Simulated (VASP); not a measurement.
The system is RuPbO3.

```
Pb Ru O
1.0
     4.00014    0.00000    0.00000
     0.00000    4.00014    0.00000
     0.00000    0.00000    4.00014
Pb Ru O
1 1 3
Direct
  0.50000 0.50000 0.50000
  0.00000 0.00000 0.00000
  0.50000 0.00000 0.00000
  0.00000 0.50000 0.00000
  0.00000 0.00000 0.50000
```

The cell comes from a database or a generator and needn't be the stable form of this composition.

Base run:

```yaml
Program: VASP 6.6.1
Functional: r2SCAN
Potentials_or_basis: VASP PAW PBE potentials, release 64 (Pb_d, Ru_pv, O)
Cutoff: 520 eV
k_mesh: 5 × 5 × 5
Occupations: fermi-dirac, width 0.05 eV
Spin: no spin polarisation
```

Its results: pressure -6.8 GPa.

The run is repeated on the same cell with these changes: functional from r2SCAN to TPSS. What comes out?

Pressure -4.7 GPa.

Caveats: the PAW data sets were made with another functional, which shifts forces and pressure a little.

Wall time of the runs with 5 atoms in the input: r2SCAN band structure, 6.1 min; TPSS band structure, 6.4 min. They ran on one MPI rank of Intel Xeon Platinum 8375C (Ice Lake). Each time covers all that its run computed. The hosts were shared with other jobs, which can slow a run.
